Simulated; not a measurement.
# BaZn₂P₂: pressure against volume

BaZn₂P₂, I4/mmm, a = 4.029 Å, c = 13.258 Å. The structure is a COD entry; whether it is the stable form wasn't checked. The program: PBE, PAW, 420 eV, Γ-centred 12×12×12 mesh on 5 atoms, Gaussian smearing 0.10 eV; no spin polarisation. Shape and atoms are relaxed at each volume; pressure is positive in compression.

| V (Å³/atom) | P (GPa) |
| --- | --- |
| 19.583 | 6.34 |
| 20.228 | 3.88 |
| 20.874 | 1.78 |
| 21.520 | -0.01 |
| 22.165 | -1.52 |
| 22.811 | ? |
| 23.672 | -4.23 |

Q: Take V0 = 21.520 Å³/atom, count pressures from its P0 = -0.01 GPa, fit the third-order Birch–Murnaghan form to the other rows, and predict the missing pressure.

A: With the Eulerian strain f = ½[(V0/V)^(2/3) − 1] and y = (P − P0)/[3f(1 + 2f)^(5/2)], the form is the line y = B0 + 1.5 B0 (B0′ − 4) f. Rows (f, y): 0.03245, 55.7; 0.02107, 55.5; 0.01026, 55.3; -0.00975, 54.2; -0.03078, 53.6. Means f = 0.004650, y = 54.860; Σ(Δf)² = 0.002537, ΣΔfΔy = 0.09047; the slope is their ratio. y = 54.69 + 35.67 f GPa, so B0 = 54.7 GPa and B0′ = 4 + 2 × (35.67)/(3 × 54.69) = 4.43. At V = 22.811, f = -0.01905, y = 54.01 and P = -2.81 GPa. The run gave -2.81 GPa, the same to the digits shown.

Wall time of the runs with 5 atoms in the input, where recorded: PBE fixed-volume relaxation (6 runs), 1.9 to 2.5 min each; PBE cell relaxation, 3.1 min. They ran on one thread of Intel Xeon Platinum 8259CL (Skylake/Cascade Lake). The times give a sense of scale, and aren't a controlled comparison. The hosts were shared, and the program was a development build.
